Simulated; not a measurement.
A first try at a calculation of the dielectric tensor and Born charges of AlN, space group P6_3/mmc, using the program, Python API.

`eps_aln.py`:
```python
# -*- coding: utf-8 -*-
"""Response of AlN to an electric field."""

from dataclasses import dataclass

import dft as az
import numpy as np


@dataclass
class Settings:
    kgrid: tuple[int, ...] = (9, 9, 6)
    max_iterations: int = 60
    smearing: str = "fixed"


cfg = Settings()


def main():
    lattice = az.Lattice.of(
        [2.318481, 0.0, 0.0],
        [-1.159241, 2.007863, 0.0],
        [0.0, 0.0, 2.931294],
    )
    sites = [
        ("Al", [1 / 3, 2 / 3, 0.75]),
        ("Al", [2 / 3, 1 / 3, 0.25]),
        ("N", [1 / 3, 2 / 3, 0.25]),
        ("N", [2 / 3, 1 / 3, 0.75]),
    ]
    cell = az.Crystal(lattice=lattice)
    for symbol, position in sites:
        cell = cell.atom(symbol, position)

    # an insulator: whole occupations
    base = (
        cell.calculation()
        .kpoints(*cfg.kgrid, center="gamma")
        .basis(21 * az.Ha)
        .functional(az.Functional.PBESOL)
        .scf(max_iterations=cfg.max_iterations)
        .occupations(cfg.smearing)
        .dielectric()
    )
    outcome = base.run()
    response = outcome.dielectric
    eps = np.asarray(response.eps_inf)

    values = np.linalg.eigvalsh(eps)
    print("principal values of eps_inf:", np.round(values, 3))
    print("refractive indices:", np.round(np.sqrt(values), 3))
    for index, (site, z) in enumerate(zip(outcome.lattice.sites, response.zstar_e)):
        print("Born charge tensor of", site.symbol, index)
        print(np.round(z, 3) + 0.0)
    print(f"charge neutrality missed by {response.zstar_sum_residual_pre_e:.4f} e before the sum rule")


if __name__ == "__main__":
    main()
```

```console
$ python eps_aln.py
RunWarning: iter 1: σ=0 fill of 8 bands saw a band overlap (occupied 32.8152 eV > unoccupied 30.8294 eV) — on an unconverged iterate often a transient of an unconverged empty band; one that stands at the close is told there (band_overlap_at_count); if the run fails to converge, the spectrum is likely genuinely [...]
principal values of eps_inf: [4.069 4.069 5.116]
refractive indices: [2.017 2.017 2.262]
Born charge tensor of Al 0
[[2.019 0.    0.   ]
 [0.    2.019 0.   ]
 [0.    0.    2.661]]
Born charge tensor of Al 1
[[2.019 0.    0.   ]
 [0.    2.019 0.   ]
 [0.    0.    2.661]]
Born charge tensor of N 2
[[-2.019  0.     0.   ]
 [ 0.    -2.019  0.   ]
 [ 0.     0.    -2.661]]
Born charge tensor of N 3
[[-2.019  0.     0.   ]
 [ 0.    -2.019  0.   ]
 [ 0.     0.    -2.661]]
charge neutrality missed by 0.0023 e before the sum rule
```
(Warnings from the package without file and line, shortened.)

The script ran to its end, but the result can't be trusted. Why?

The fault: the cell is far too small. The change:

`eps_aln.py`
```python
# -*- coding: utf-8 -*-
"""Response of AlN to an electric field."""

from dataclasses import dataclass

import dft as az
import numpy as np


@dataclass
class Settings:
    kgrid: tuple[int, ...] = (7, 7, 5)
    max_iterations: int = 60
    smearing: str = "fixed"


cfg = Settings()


def main():
    lattice = az.Lattice.of(
        [3.312116, 0.0, 0.0],
        [-1.656058, 2.868376, 0.0],
        [0.0, 0.0, 4.187563],
    )
    sites = [
        ("Al", [1 / 3, 2 / 3, 0.75]),
        ("Al", [2 / 3, 1 / 3, 0.25]),
        ("N", [1 / 3, 2 / 3, 0.25]),
        ("N", [2 / 3, 1 / 3, 0.75]),
    ]
    cell = az.Crystal(lattice=lattice)
    for symbol, position in sites:
        cell = cell.atom(symbol, position)

    # an insulator: whole occupations
    base = (
        cell.calculation()
        .kpoints(*cfg.kgrid, center="gamma")
        .basis(21 * az.Ha)
        .functional(az.Functional.PBESOL)
        .scf(max_iterations=cfg.max_iterations)
        .occupations(cfg.smearing)
        .dielectric()
    )
    outcome = base.run()
    response = outcome.dielectric
    eps = np.asarray(response.eps_inf)

    values = np.linalg.eigvalsh(eps)
    print("principal values of eps_inf:", np.round(values, 3))
    print("refractive indices:", np.round(np.sqrt(values), 3))
    for index, (site, z) in enumerate(zip(outcome.lattice.sites, response.zstar_e)):
        print("Born charge tensor of", site.symbol, index)
        print(np.round(z, 3) + 0.0)
    print(f"charge neutrality missed by {response.zstar_sum_residual_pre_e:.4f} e before the sum rule")


if __name__ == "__main__":
    main()
```

The mended script runs so:

`python eps_aln.py` gives:
```text
principal values of eps_inf: [4.559 4.559 5.058]
refractive indices: [2.135 2.135 2.249]
Born charge tensor of Al 0
[[2.535 0.    0.   ]
 [0.    2.535 0.   ]
 [0.    0.    3.151]]
Born charge tensor of Al 1
[[2.535 0.    0.   ]
 [0.    2.535 0.   ]
 [0.    0.    3.151]]
Born charge tensor of N 2
[[-2.535  0.     0.   ]
 [ 0.    -2.535  0.   ]
 [ 0.     0.    -3.151]]
Born charge tensor of N 3
[[-2.535  0.     0.   ]
 [ 0.    -2.535  0.   ]
 [ 0.     0.    -3.151]]
charge neutrality missed by 0.0018 e before the sum rule
```

The Fermi level of a run with fixed occupations marks the highest occupied state on its mesh, not mid-gap. Averages over directions belong to no single polarisation, least of all in layered crystals. This cell is a computed structure, which may not be the phase found in nature. This is the electronic (clamped-ion) response; a semilocal gap that is too small tends to raise it. The typed mesh is that of the SCF; the response is solved on denser meshes that the run picks. Hardware and time: 35 s on 1 thread of Arm Neoverse V2, with other jobs on the host, peak memory 0.58 GiB.

(A comment or docstring line of the script was reworded after the run, the code is as it ran; lines on the test bed's own set-up are left out of the output.)
